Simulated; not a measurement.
# SnO2: the gap under strain

SnO2, P4_2/mnm, a = 4.827 Å, c = 3.238 Å. The program: PBE, PAW, 420 eV, Γ-centred 6×6×8 mesh on 6 atoms, Gaussian smearing 0.02 eV; no spin polarisation. Series: biaxial strain in the a-b plane, c and atoms relaxed; x is the strain in per cent. The gap is sought over the whole zone.

| x (%) | gap y (eV) |
| --- | --- |
| -4.5 | ? |
| -3.0 | 0.942 |
| -1.5 | 0.804 |
| 0.0 | 0.681 |
| 1.5 | 0.577 |
| 3.0 | 0.500 |
| 4.5 | 0.451 |

Problem. Fit y = E0 + c1 x + c2 x² to the other rows, give the deformation potential for this strain, and predict the missing gap.

Solution. Least squares on the rows shown. y = 0.6788 − 0.07360 x + 0.004992 x². The deformation potential is 100 c1 = -7.36 eV per unit strain. At x = -4.5 the fit asked for gives 1.111 eV. The run gave 1.087 eV, so the fit is 0.024 eV too high, 3.8 % of the span of the series, against an rms of 0.003 eV on the fitted rows. The row lies outside the fitted range. With a term in x³ added, a fit to the same known rows predicts 1.090 eV, so most of the miss is curvature that the known rows already hold. The records add, with no proof that it causes the miss: the conduction bottom alone leaves its trend there, by 0.03 eV and at the same point of the zone, as when another band takes over that edge.

Semilocal functionals give gaps under the measured ones; changes of the gap mostly carry over better.

Run times: 14 of the runs behind this (inputs of 6 atoms) needed 4.2 to 26 s of wall time each (median 7 s), on one thread of AMD EPYC 7R13 (Zen 3) or Intel Xeon 6975P-C (Granite Rapids). For example: PBE single point, 4.2 s; PBE cell relaxation (6 runs), 22 to 26 s each. This isn't a like-for-like benchmark. The hosts were shared, and the program was a development build.
